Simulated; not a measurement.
Ba2LuMoO6, space group Fm-3m, a single point

Program: an electronic-structure code through its Python package.

The script reads `ba2lumoo6.extxyz`:
```text
10
Lattice="0.0 4.206669 4.206669 4.206669 0.0 4.206669 4.206669 4.206669 0.0" Properties=species:S:1:pos:R:3 pbc="T T T"
Ba    2.10333450    2.10333450    2.10333450
Ba    6.31000350    6.31000350    6.31000350
Lu    4.20666900    4.20666900    4.20666900
Mo    0.00000000    0.00000000    0.00000000
O     2.01167118    4.20666900    4.20666900
O     6.40166682    4.20666900    4.20666900
O     4.20666900    2.01167118    4.20666900
O     4.20666900    6.40166682    4.20666900
O     4.20666900    4.20666900    2.01167118
O     4.20666900    4.20666900    6.40166682
```

`ba2lumoo6.py`:
```python
"""SCF run for Ba2LuMoO6."""

import warnings

import dft

warnings.simplefilter("ignore", dft.DeckWarning)

cell = dft.Crystal.from_extxyz("ba2lumoo6.extxyz")

# settings of the run
setup = (
    cell.calculation()
    .functional("PBE")
    .kpoints(5, 5, 5, center="gamma")
    .occupations("fermi_dirac", width=0.05)
    .band_table()
)
res = setup.run(threads=1, pin="off")
report = res.report

print(f"free energy      {report['free_energy_ev']:.5f} eV")
print(f"per atom         {report['free_energy_ev'] / len(res.lattice.sites):.5f} eV")
print(f"SCF iterations   {report['n_iterations']}  (converged: {report['converged']})")

used = report["setup"]
print("cutoffs (eV):", used["ecut_ev"], used["ecutrho_ev"], " FFT grid:", used["fft_dense"])
print("cell volume {:.3f} A^3, {} symmetry operations".format(used["cell_volume_ang3"], used["n_sym_ops"]))

print("energy terms (eV)")
for term, value in report["components"].items():
    if abs(value) > 1e-9:
        print(f"  {term:26s} {value:16.5f}")

fermi = report["fermi_energy_ev"]
print("levels less the Fermi level (eV) at the first k-points")
for k, levels in list(zip(report["kpoints_frac"], report["eigenvalues_ev"]))[:6]:
    print("k = ({:.3f}, {:.3f}, {:.3f})".format(*k))
    print("   ", " ".join(f"{e - fermi:.3f}" for e in levels))
```

Output of `python ba2lumoo6.py`:
```text
free energy      -35005.29445 eV
per atom         -3500.52945 eV
SCF iterations   9  (converged: True)
cutoffs (eV): 420.0 1680.0  FFT grid: [40, 40, 40]
cell volume 148.883 A^3, 48 symmetry operations
energy terms (eV)
  e_band                           -123.39873
  e_kinetic                        2245.81354
  e_local                        -11519.97027
  e_nonlocal                       1116.28697
  e_hartree                        4718.23765
  e_xc                            -1184.93990
  e_vxc                           -1329.20898
  e_paw                          -21972.20345
  e_vpaw                            -72.81031
  e_augmentation_tail                 0.01462
  e_ewald                         -8408.49833
  e_smearing                         -0.03528
levels less the Fermi level (eV) at the first k-points
k = (0.000, 0.000, 0.000)
    -63.205 -55.256 -37.263 -37.263 -37.263 -27.649 -27.524 -26.251 -26.251 -26.251 -19.049 -18.588 -18.588 -17.951 -17.951 -17.951 -13.248 -13.248 -13.248 -12.784 -12.784 -12.784 -6.506 -6.487 -6.487 -5.307 -5.307 -5.307 -4.389 -4.389 -4.389 -4.128 -4.128 -4.128 -4.000 -4.000 -4.000 -3.941 -3.235 -3.235 -3.235 -2.489 -2.489 -2.489 -2.476 -2.476 -2.476 -0.267 -0.267 -0.267 2.329 2.329 3.361 3.681 3.681 3.681 3.686 3.686
k = (0.000, 0.000, 0.200)
    -63.205 -55.256 -37.264 -37.263 -37.263 -27.639 -27.535 -26.252 -26.252 -26.247 -18.999 -18.536 -18.536 -18.111 -18.023 -18.023 -13.168 -13.168 -13.053 -12.791 -12.791 -12.699 -6.333 -6.333 -6.276 -5.518 -5.334 -5.334 -4.636 -4.475 -4.475 -4.160 -4.160 -4.160 -4.102 -3.990 -3.990 -3.940 -3.522 -3.522 -3.205 -2.914 -2.789 -2.789 -2.595 -2.595 -2.561 -0.062 0.006 0.006 2.771 2.771 3.701 3.785 3.785 3.942 4.060 4.060
k = (0.000, 0.000, 0.400)
    -63.205 -55.256 -37.264 -37.263 -37.263 -27.608 -27.565 -26.254 -26.254 -26.240 -18.827 -18.453 -18.395 -18.395 -18.197 -18.197 -12.994 -12.994 -12.846 -12.846 -12.700 -12.578 -6.008 -6.008 -5.946 -5.594 -5.387 -5.387 -5.242 -4.702 -4.702 -4.392 -4.248 -4.248 -4.059 -3.976 -3.976 -3.940 -3.829 -3.829 -3.559 -3.165 -3.165 -3.130 -2.839 -2.839 -2.706 0.280 0.355 0.355 3.567 3.567 4.002 4.002 4.089 4.499 4.499 4.503
k = (0.000, 0.200, 0.200)
    -63.205 -55.256 -37.264 -37.263 -37.263 -27.637 -27.536 -26.252 -26.252 -26.246 -19.043 -18.581 -18.422 -18.244 -17.987 -17.987 -13.119 -13.119 -13.041 -12.759 -12.759 -12.727 -6.550 -6.490 -5.840 -5.645 -5.331 -5.331 -4.795 -4.449 -4.449 -4.197 -4.149 -4.149 -4.077 -4.001 -4.001 -3.940 -3.520 -3.520 -3.395 -3.181 -2.794 -2.794 -2.569 -2.569 -2.505 -0.311 0.216 0.216 2.862 2.925 3.625 3.691 3.914 3.914 4.041 4.349
k = (0.000, 0.200, 0.400)
    -63.205 -55.256 -37.264 -37.264 -37.264 -27.617 -27.556 -26.253 -26.251 -26.240 -18.999 -18.540 -18.522 -18.216 -18.091 -18.074 -12.981 -12.975 -12.775 -12.773 -12.766 -12.630 -6.467 -6.336 -5.933 -5.701 -5.405 -5.375 -4.975 -4.611 -4.571 -4.288 -4.226 -4.161 -4.134 -3.981 -3.940 -3.926 -3.813 -3.786 -3.408 -3.327 -3.105 -3.006 -2.898 -2.842 -2.605 -0.075 0.484 0.497 3.514 3.736 3.756 3.984 4.155 4.160 4.342 4.773
k = (0.000, 0.200, -0.400)
    -63.205 -55.256 -37.264 -37.264 -37.263 -27.592 -27.581 -26.254 -26.248 -26.241 -18.871 -18.707 -18.371 -18.274 -18.234 -18.060 -12.900 -12.863 -12.843 -12.794 -12.641 -12.618 -6.467 -6.008 -5.911 -5.651 -5.576 -5.401 -5.160 -4.741 -4.631 -4.297 -4.233 -4.224 -4.077 -4.048 -4.000 -3.939 -3.913 -3.715 -3.486 -3.254 -3.227 -3.218 -2.966 -2.933 -2.769 0.300 0.427 0.502 3.682 3.948 4.033 4.252 4.362 4.520 4.632 4.892
```

Total energies depend on the potentials; only differences at equal settings carry meaning. The cell holds an odd number of electrons and is run without spin, so a magnetic state may lie lower. The energy terms are those on the plane-wave grid, with the one-centre PAW part apart; e_band, e_vxc and e_vpaw aren't summands of the total. The computed bands are complete only to about 3.7 eV above the Fermi level. For a metal this k-point mesh is coarse: on a finer one energies can move by several to tens of meV an atom and pressures by half a GPa or more, differences at one mesh by less. The structure comes from a database of computed cells and needn't be a stable or known phase. Gaps and levels are Kohn-Sham values on a finite set of k-points, without spin-orbit coupling. Cost: roughly 7 core-seconds.

(Lines on the test bed's own set-up are left out of the output.)
